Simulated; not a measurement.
**Scaling over threads: HSE06, a 2×2×1 supercell of CuI (P6_3mc)**

The runs below are of the program on an Arm Neoverse N1 node (56 of its 64 cores, memory capped at 64 GiB), one at a time and with no other job on the machine; times are wall-clock times from launch to exit. Times and memory are rounded to two significant figures, and ratios are formed from the unrounded values. A row is a single run, so small differences between rows aren't established. Precision is the program's default, which can work at lower precision in parts of a run.

Commands are shown without the flags for output files and display.

The folder soft_1 holds one of the program's own sets of PAW files, generated with PBE and used with every functional where the input names it. For this functional the program regenerates the frozen cores at set-up.

```
atoms                                                              : 16
valence electrons                                                  : 288
cell volume                                                        : 436 Å³
cutoff (chosen by the program)                                     : 420 eV
k mesh                                                             : 2×2×2
k points solved                                                    : 4
symmetry operations used (translations within a supercell counted) : 48
plane waves at Γ                                                   : 8549
dense FFT grid                                                     : 60×60×48
bands at the start                                                 : 173
spin                                                               : none
first density                                                      : superposed atoms
```

Input:

```yaml
accuracy: low
crystal:
  lattice:
    - [8.487394, 0.000000, 0.000000]
    - [-4.243696, 7.350298, 0.000000]
    - [0.000000, 0.000000, 6.988356]
  atoms:
    - { symbol: Cu, position: [0.333334, 0.166666, 0.872679] }
    - { symbol: Cu, position: [0.166666, 0.333334, 0.372679] }
    - { symbol: I, position: [0.333334, 0.166666, 0.502321] }
    # ... 12 more atoms, left out here ...
    - { symbol: I, position: [0.666667, 0.833333, 0.002321] }
kpoints:
  mp_grid: { grid: [2, 2, 2] }
hamiltonian:
  xc: hse06
  pseudopotentials: { paw: { folder: soft_1 } }
scf:
  occupations: { method: fixed }
output: { forces: true }
```

The log of this input tells: exchange on 36×36×30 points. «exchange on a×b×c points»: exact exchange forms its pair densities on this grid and not on the dense one, without the augmentation charges, which are treated apart.

Commands:

```bash
taskset -c 8-63 dft run input.yaml --threads 8 --backend cpu --max-ram 64GiB
taskset -c 8-63 dft run input.yaml --threads 16 --backend cpu --max-ram 64GiB
taskset -c 8-63 dft run input.yaml --threads 28 --backend cpu --max-ram 64GiB
taskset -c 8-63 dft run input.yaml --threads 42 --backend cpu --max-ram 64GiB
taskset -c 8-63 dft run input.yaml --backend cpu --max-ram 64GiB
```

```
threads  wall time  speed-up  efficiency  SCF clock  outside it  CPU time  SCF iterations  peak memory (GiB)  workers pinned                            remarks
      8       98 s       1.0       100 %       97 s       1.9 s    12 min              23                5.0              no  band table 5.6 s; workers unbound
     16       56 s       1.8        89 %       54 s       1.7 s    13 min              23                5.0              no  band table 3.1 s; workers unbound
     28       38 s       2.6        74 %       36 s       1.7 s    13 min              23                5.1             yes                   band table 2.2 s
     42       30 s       3.2        62 %       29 s       1.8 s    14 min              23                5.1             yes                   band table 1.8 s
```

The SCF clock is the program's own. It runs from the start of the first SCF loop to the final result and holds forces, stress, later SCFs and response steps. Outside it lie start-up, exit and the set-up ahead of the first loop, which depends on the cell and the method.

SCF iterations are those that the program logged, summed over all steps and exchange cycles of a run; an SCF made in search of a lower state can go uncounted. A hybrid's count includes the PBE SCF that it starts from.

«band table a s»: behind the SCF the program solved its bands further for a band table, asked for or not, which took a s of the SCF clock (told where that is 5 % of it or more). «workers unbound»: the program didn't bind its workers to cores in this run.

Speed-up and efficiency count from the run on 8 threads. What limits the scaling wasn't traced.

The workers were bound to cores in some of these runs and not in others, so the runs aren't quite one series.

Q: What is the wall time on 56 threads?

A: It took 27 s, a speed-up of 3.7 and an efficiency of 53 %, with 16 min of CPU time. Its workers were bound to cores, unlike those of the run on 8 threads. It made 3 exchange cycles. Remarks: band table 1.7 s.
